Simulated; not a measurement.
A run of the program:

input.yaml

```yaml
crystal:
  lattice:
    - [5.0605222284, 0.0, 0.0]
    - [-2.5302611142, 4.3825408062, 0.0]
    - [0.0, 0.0, 5.54135331]
  atoms:
    - { symbol: Si, position: [0.5, 0.0, 0.0] }
    - { symbol: Si, position: [0.5, 0.5, 0.6666666667] }
    - { symbol: Si, position: [0.0, 0.5, 0.3333333333] }
    - { symbol: O, position: [0.20860537, 0.79139463, 0.1666666667] }
    - { symbol: O, position: [0.20860537, 0.41721074, 0.5] }
    - { symbol: O, position: [0.41721074, 0.20860537, 0.8333333333] }
    - { symbol: O, position: [0.79139463, 0.20860537, 0.1666666667] }
    - { symbol: O, position: [0.79139463, 0.58278926, 0.5] }
    - { symbol: O, position: [0.58278926, 0.79139463, 0.8333333333] }
hamiltonian:
  xc: r2scan
  pseudopotentials: { kind: paw }
kpoints:
  mp_grid: { grid: [6, 6, 5] }
scf:
  occupations: { method: fermi_dirac, width: 0.05 }
output:
  forces: true
  stress: true
  eigenvalues: true
relax:
  f_tol: 0.01
  max_steps: 40
  cell: { stress_tol: 0.05 }
```

Potentials or basis: built-in PAW.

Launch:

```sh
$ dft run input.yaml --threads 4 --pin off --max-ram 11264MiB --backend cpu --events-out ev --progress --plain --runs-dir out
```

Hardware: 4 threads of Intel(R) Xeon(R) Processor @ 2.50GHz (Skylake/Cascade Lake) (shared host).

How long does it take, and how much memory?

It took 35 s on 4 threads of Intel(R) Xeon(R) Processor @ 2.50GHz (Skylake/Cascade Lake), with other jobs on the host, peak memory 0.71 GiB. Counts: scf iterations 25, plane waves 3147, k points 21, bands 33, ion steps 5.
